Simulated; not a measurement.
Here is a calculation.

The input input.yaml:

```yaml
crystal:
  lattice:
    - [0.0, 3.01, 3.01]
    - [3.01, 0.0, 3.01]
    - [3.01, 3.01, 0.0]
  atoms:
    - { symbol: Sn, position: [0.0, 0.0, 0.0] }
    - { symbol: Se, position: [0.5, 0.5, 0.5] }
kpoints:
  mp_grid: { grid: [8, 8, 8] }
scf:
  occupations: { method: fermi_dirac, width: 0.05 }
hamiltonian:
  xc: rpbe
  dispersion: d3bj
  pseudopotentials: { kind: all_electron, lapw: { basis_error: 0.001 } }
output:
  forces: true
  stress: true
relax:
  f_tol: 0.02
  max_steps: 60
  cell: {}
```

Potentials or basis: all-electron LAPW, scalar-relativistic.

Run with:

```bash
$ dft run input.yaml --threads 1 --pin off --max-ram 3072MiB --backend cpu --events-out ev --progress --plain --runs-dir out
```

(1) What does it give for the relaxed cell?

(2) Estimate the relaxed volume.

Answers

(1) a = 3.979 Å, b = 3.979 Å, c = 3.979 Å, α = 60.00°, β = 60.00°, γ = 60.00°.

(2) 22.28 Å³/atom.

Caveat: the volume moved by over 15 %; the volume moved by -18 % from the deposited cell, more than functionals usually miss.

Run time: the RPBE+D3(BJ) cell relaxation behind this (2 atoms in its input) took 29 s (wall time) on one thread of Arm Neoverse V1, with a peak memory of 0.3 GiB. The host was shared, so the time is rough. The program was a development build.
